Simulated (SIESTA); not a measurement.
Se: equation of state with PBE

The system is Se.

```
CELL_PARAMETERS angstrom
1.39427 -4.03900 0.00000
1.39427 4.03900 0.00000
0.00000 0.00000 4.61343
ATOMIC_POSITIONS crystal
Se 0.06434 0.93566 0.25000
Se 0.93566 0.06434 0.75000
```

This isn't the form of Se at room conditions, which is trigonal, of chains.

```json
{"Program": "SIESTA 5.4.2", "Task": "equation of state", "Functional": "PBE", "Potentials or basis": "PseudoDojo 0.4 standard (PBE files)", "Basis": "DZP (energy shift 0.002 Ry)", "Grid cutoff": "500 Ry", "Energy shift": "0.002 Ry", "k mesh": "10 × 10 × 6", "Occupations": "fermi-dirac, width 0.05 eV", "Spin": "no spin polarisation"}
```

- Equilibrium volume: 29.95 Å³/atom (rough: see the caveat)
- Bulk modulus at fixed shape and positions: 27 GPa (rough)

Energy against volume, from the lowest point:
| volume (Å³/atom) | energy (meV/atom) |
| --- | --- |
| 24.422 | 144.36 |
| 24.941 | 106.18 |
| 25.461 | 74.29 |
| 25.980 | 49.44 |
| 26.500 | 28.42 |
| 27.020 | 12.12 |
| 27.539 | 0.00 |

All runs of the series together: 4.2 min on 1 thread of Intel(R) Xeon(R) Platinum 8488C (Sapphire Rapids), with other jobs on the host.

Caveat: the fit is doubtful: noisy points or a state that changes with volume; the minimum lies near or beyond the end of the volumes run; semicore shells carry a single zeta, which can move pressures by several GPa and volumes by a few percent; the cell was scaled at fixed shape and fractional positions, which overstates the stiffness of a crystal with free parameters, most of all of layers and chains; the basis of atomic orbitals isn't converged, which shifts pressures, moduli and gaps.
